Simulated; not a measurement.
**PdPt: the effect of functional**

PdPt:

```
CELL_PARAMETERS angstrom
1.41053 0.81437 4.64981
-1.41053 0.81437 4.64981
0.00000 -1.62874 4.64981
ATOMIC_POSITIONS crystal
Pt 0.50000 0.50000 0.50000
Pd 0.00000 0.00000 0.00000
```

The cell comes from a database or a generator and needn't be the stable form of this composition.

The cell isn't the ideal one: volume scaled by 1.06.

Alike in all runs:

- Program: an electronic-structure code
- Task: single point
- Potentials or basis: all-electron LAPW, scalar-relativistic
- Basis error allowed: 0.001 eV/atom
- k mesh: 11 × 11 × 11
- Occupations: fermi-dirac, width 0.05 eV
- Spin: no spin polarisation

```tsv
functional	cutoff	pressure (GPa)
LDA	259 eV (chosen from the basis error)	?
PBEsol	260 eV (chosen from the basis error)	-16.4
r2SCAN	260 eV (chosen from the basis error)	-12.0
```

Question: What does the run with functional LDA give?

Answer: Pressure -21.3 GPa.

Wall times with 2 atoms in the input: LDA single point, 95 s; PBEsol single point, 99 s; r2SCAN single point, 1.7 min. They ran on one thread of Intel Xeon at 2.7 GHz. Each time covers all that its run computed. The hosts were shared, and the program was a development build.
